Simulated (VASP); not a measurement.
# AlHO2: single point with PBE

Crystal: AlHO2.

```xyz
16
Lattice="9.3360 0.0000 0.0000 0.0000 2.8180 0.0000 0.0000 0.0000 4.3280" Properties=species:S:1:pos:R:3 pbc="T T T"
Al    8.0137    0.7045    0.2111
Al    1.3223    2.1135    4.1169
Al    5.9903    2.1135    2.3751
Al    3.3457    0.7045    1.9529
H     0.8821    0.7045    1.8236
H     8.4539    2.1135    2.5044
H     3.7859    2.1135    3.9876
H     5.5501    0.7045    0.3404
O     1.8294    0.7045    3.0269
O     7.5066    2.1135    1.3011
O     2.8386    2.1135    0.8629
O     6.4974    0.7045    3.4651
O     0.5122    0.7045    0.8696
O     8.8238    2.1135    3.4584
O     4.1558    2.1135    3.0336
O     5.1802    0.7045    1.2944
```

The cell isn't the ideal one: ions relaxed at fixed cell.

| Item | Value |
| --- | --- |
| Program | VASP 6.6.1 |
| Task | single point |
| Functional | PBE |
| Potentials or basis | VASP PAW PBE potentials, release 64 (Al, H, O) |
| Cutoff | 520 eV |
| k mesh | 3 × 7 × 5 |
| Occupations | fermi-dirac, width 0.02 eV |
| Spin | no spin polarisation |

| Item | Value |
| --- | --- |
| Pressure | 10.5 GPa |
| Largest force | 0.067 eV/Å |
| Band gap on the k mesh | 6.33 eV, direct |

Forces in eV/Å, atoms in the order of the input:
```
Al   0.029  0.000 -0.001
Al  -0.029  0.000  0.001
Al  -0.029  0.000 -0.001
Al   0.029  0.000  0.001
H    0.020  0.000  0.064
H   -0.020  0.000 -0.064
H   -0.020  0.000  0.064
H    0.020  0.000 -0.064
O    0.009  0.000 -0.013
O   -0.009  0.000  0.013
O   -0.009  0.000 -0.013
O    0.009  0.000  0.013
O   -0.012  0.000 -0.055
O    0.012  0.000  0.055
O    0.012  0.000 -0.055
O   -0.012  0.000  0.055
```

Stress tensor (GPa, compression positive):
```
10.50  0.00  0.00
 0.00 10.84  0.00
 0.00  0.00 10.02
```

Levels at points of the mesh, in eV from the valence-band top:
| k point | band 29 | band 30 | band 31 | band 32 | band 33 | band 34 | band 35 | band 36 |
| --- | --- | --- | --- | --- | --- | --- | --- | --- |
| (0.00, 0.00, 0.00) | -0.46 | -0.13 | -0.10 | 0.00 | 6.33 | 8.94 | 8.98 | 9.37 |

It took 2.6 min on 1 thread of Intel(R) Xeon(R) Platinum 8488C (Sapphire Rapids) (shared host), peak memory 0.26 GiB.

Caveat: an odd mesh through Γ misses points on the zone boundary, where band edges often lie.
